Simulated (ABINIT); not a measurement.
Crystal: CdH2O2.

```
CELL_PARAMETERS angstrom
3.51553 0.00000 0.00000
-1.75776 3.04453 0.00000
0.00000 0.00000 4.64298
ATOMIC_POSITIONS crystal
Cd 0.00000 0.00000 0.00000
O 0.33333 0.66667 0.24063
O 0.66667 0.33333 0.75937
H 0.33333 0.66667 0.44904
H 0.66667 0.33333 0.55096
```

The cell comes from a database or a generator and needn't be the stable form of this composition.

```yaml
Program: ABINIT 10.8.3 (patched build)
Task: single point
Functional: PBE
Potentials_or_basis: JTH PAW PBE v2.0
Cutoff: 680 eV
k_mesh: 9 × 9 × 6
Occupations: fermi-dirac, width 0.05 eV
Spin: no spin polarisation
```

On this cell: pressure 3.1 GPa; largest force 0.331 eV/Å.

The same run follows on a disturbed copy (atoms moved at random, drawn with an rms of 0.05 Å):

```
Cd O H
1.0
     3.51553    0.00000    0.00000
    -1.75776    3.04453    0.00000
     0.00000    0.00000    4.64298
Cd O H
1 2 2
Direct
  0.00389 0.99416 0.00173
  0.31340 0.66199 0.24421
  0.66581 0.33121 0.76348
  0.34207 0.67179 0.45186
  0.67736 0.32920 0.55163
```

Question: What does the disturbed cell give?

Answer: The energy moves by +25.5 meV/atom; pressure 2.5 GPa; largest force 0.495 eV/Å.

Forces on the atoms (eV/Å):
```
Cd  -0.308  0.086  0.014
O    0.263 -0.043 -0.273
O    0.099 -0.057 -0.482
H   -0.030 -0.023  0.327
H   -0.024  0.037  0.414
```

Stress tensor (GPa, compression positive):
```
 2.91 -0.28  0.50
-0.28  3.12 -0.14
 0.50 -0.14  1.46
```

Caveats: the atomic spheres overlap.

Run times: of two timed runs behind this (PBE single point; inputs of 5 atoms), the shorter needed 88 s of wall time and the longer 15 min, on one thread of Arm Neoverse V1. Launch command: `abinit run.abi > log 2>&1`. The hosts were shared, so the times are rough.
